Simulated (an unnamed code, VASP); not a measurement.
## Two plane-wave programs on Cd

```
CELL_PARAMETERS angstrom
2.97887 0.00000 0.00000
-1.48944 2.57978 0.00000
0.00000 0.00000 20.42647
ATOMIC_POSITIONS crystal
Cd 0.33333 0.66667 0.29094
Cd 0.66667 0.33333 0.42837
Cd 0.33333 0.66667 0.57163
Cd 0.66667 0.33333 0.70906
```

The slab is cut from a database's or a generator's crystal, which needn't be the stable form of the element.

Alike in both runs: functional PBE; k mesh 7 × 7 × 1; occupations fermi-dirac, width 0.15 eV; no spin polarisation.

The unnamed code relaxed the structure, and its values are those at the end. VASP's run is a single point on that final structure, the one shown.

|  | VASP | unnamed code |
| --- | --- | --- |
| version | VASP 6.6.1 | unnamed code |
| potentials or method | VASP PAW PBE potentials, release 64 (Cd) | plane waves, PAW |
| plane-wave cutoff (eV) | 520 | 420 |
| valence electrons in the cell | 48 | 80 |

VASP gave:

| Item | Value |
| --- | --- |
| rms of the force components (eV/Å) | 0.003 |

Q: What did the unnamed code give for the same quantities?

A: rms of the force components (eV/Å): 0.001.

The functional is the same, so the differences come from potentials, cutoffs and numerics. The two sets of potentials don't hold the same shells in valence. The unnamed code warned: «structure_snapped_to_symmetry».
